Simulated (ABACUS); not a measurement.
Set up this calculation in ABACUS 3.10.1, as the native input.

```yaml
Task: single point
Functional: PBE
Potentials_or_basis: PseudoDojo NC SR 0.4.1 PBE standard, lanthanides 3+ (f in core)
Cutoff: 1143 eV
Density_cutoff: 4572 eV
Basis: plane waves
k_mesh: 9 × 9 × 9
Occupations: fermi-dirac, width 0.05 eV
Spin: collinear spin, ferromagnetic start
Starting_moments: "[1.0, 1.0] μB"
Radial_cutoff_of_the_potentials_pseudo_rcut: 10 bohr
SCF_threshold_on_the_density: 1e-08
Max_SCF_steps: 100
Eigensolver: dav
Mixing: broyden
Mixing_share: 0.4
Symmetry_key: 1
```

Crystal: TbN.

```
CELL_PARAMETERS angstrom
0.00000 2.46650 2.46650
2.46650 0.00000 2.46650
2.46650 2.46650 0.00000
ATOMIC_POSITIONS crystal
Tb 0.98815 0.00207 0.00860
N 0.49036 0.49514 0.50711
```

The cell isn't the ideal one: atoms moved at random, drawn with an rms of 0.05 Å.

These files were run (other wordings do the same):

INPUT

```
INPUT_PARAMETERS
suffix              TbN
calculation         scf
basis_type          pw
pseudo_dir          ./
symmetry            1
dft_functional      pbe
ecutwfc             84
pseudo_rcut         10
nspin               2
nbands              12
ks_solver           dav
smearing_method     fd
smearing_sigma      0.00367493
scf_thr             1e-08
scf_nmax            100
mixing_type         broyden
mixing_beta         0.4
cal_force           1
cal_stress          1
kpar                4
```

STRU

```
ATOMIC_SPECIES
Tb 158.9254 Tb.upf
N 14.0070 N.upf

LATTICE_CONSTANT
1.8897261246

LATTICE_VECTORS
0.0000000000 2.4665000000 2.4665000000
2.4665000000 0.0000000000 2.4665000000
2.4665000000 2.4665000000 0.0000000000

ATOMIC_POSITIONS
Direct

Tb
0.0
1
-0.0118470000 0.0020720000 0.0086020000 1 1 1 mag 0

N
0.0
1
0.4903650000 0.4951400000 0.5071120000 1 1 1 mag 0
```

KPT

```
K_POINTS
0
Gamma
9 9 9 0 0 0
```

Potentials or basis: PseudoDojo NC SR 0.4.1 PBE standard, lanthanides 3+ (f in core), plane waves.

Command:

```sh
$ OMP_NUM_THREADS=1 mpirun -np 4 abacus > log
```

It gave:

The band gap on the k mesh is 0.06 eV, indirect (least direct gap 0.39 eV) and the net moment is 0.00 μB per cell. The absolute moment is 0.00 μB per cell.

Caveat: the magnetic or orbital state may not be the lowest; all typed moments are zero, and the program then starts from 1 μB on every atom; there are fewer bands than atomic start orbitals, so a level may be missed at k points of high symmetry; spin-orbit coupling is left out, which moves the levels of the heavy elements; an odd mesh through Γ misses points on the zone boundary, where band edges often lie; the 4f electrons are frozen in the core as for a trivalent ion, so they carry no moment and show no levels.

Wall time 100 s on 4 MPI ranks on Intel(R) Xeon(R) Platinum 8488C (Sapphire Rapids), on a shared host, peak memory 0.8 GiB a rank.
